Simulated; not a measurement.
Crystal: ZnCdSeS.

```
Cd Se Zn S
1.0
     4.10752    0.00000    0.00000
    -2.05376    3.55722    0.00000
     0.00000    0.00000    6.82765
Cd Se Zn S
1 1 1 1
Cartesian
  0.0000 0.0000 3.5297
  0.0000 2.3715 2.4140
  0.0000 2.3715 6.7560
  0.0000 0.0000 6.0900
```

The cell comes from a database or a generator and needn't be the stable form of this composition.

Program: an electronic-structure code. Alike in all runs: task band structure; potentials or basis all-electron LAPW, scalar-relativistic; no spin polarisation; cell as given; k mesh 8 × 8 × 4; cutoff (eV) 277; smearing fermi-dirac 0.05 eV; basis error allowed 0.002 eV/atom.

Task: Order these runs on this cell by their pressure, lowest first.
A. level LDA
B. level PBE
C. level PBEsol

Result: A (-5.4 GPa), C (-3.3 GPa), B (-0.4 GPa).

Time and hardware: 3 timed runs behind this (inputs of 4 atoms) needed 3.9 to 4.4 min of wall time each, on 2 threads of Intel Xeon at 2.5 GHz (Skylake/Cascade Lake). The hosts were shared, and the program was a development build.
